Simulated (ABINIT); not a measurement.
SrFeO3, 5 atoms in the cell. The structure is cubic, space group Pm-3m (No. 221). The conventional cell has a = 3.829 Å, b = 3.829 Å, c = 3.829 Å, α = 90.00°, β = 90.00°, γ = 90.00°. Sr (site symmetry m-3m) is surrounded by 12 O at 2.71 Å. Fe (site symmetry m-3m) is surrounded by 6 O at 1.91 Å. O (site symmetry 4/mmm) is surrounded by 2 Fe at 1.91 Å. The cell is a database's computed one.

```yaml
Program: ABINIT 10.8.3 (patched build)
Task: single point
Functional: PBEsol
Potentials_or_basis: JTH PAW PBE v2.0
Cutoff: 707 eV
k_mesh: 7 × 7 × 7
Occupations: fermi-dirac, width 0.05 eV
Spin: collinear spin, ferromagnetic start
Starting_moments: "[0.0, 3.0, 0.0, 0.0, 0.0] μB"
Fine-grid_cutoff: 1306.15 eV
```

Potentials or basis: JTH PAW PBE v2.0.

Command:

```sh
$ abinit run.abi > log 2>&1
```

Hardware: 1 thread of Arm Neoverse V1 (shared host).

**Question.** Estimate the wall time of this run.

**Answer.** Wall time 4.6 min on 1 thread of Arm Neoverse V1, on a shared host, peak memory 0.21 GiB. Counts: scf iterations 26, mpi ranks 1, k points 20, bands 28, plane waves 2418.
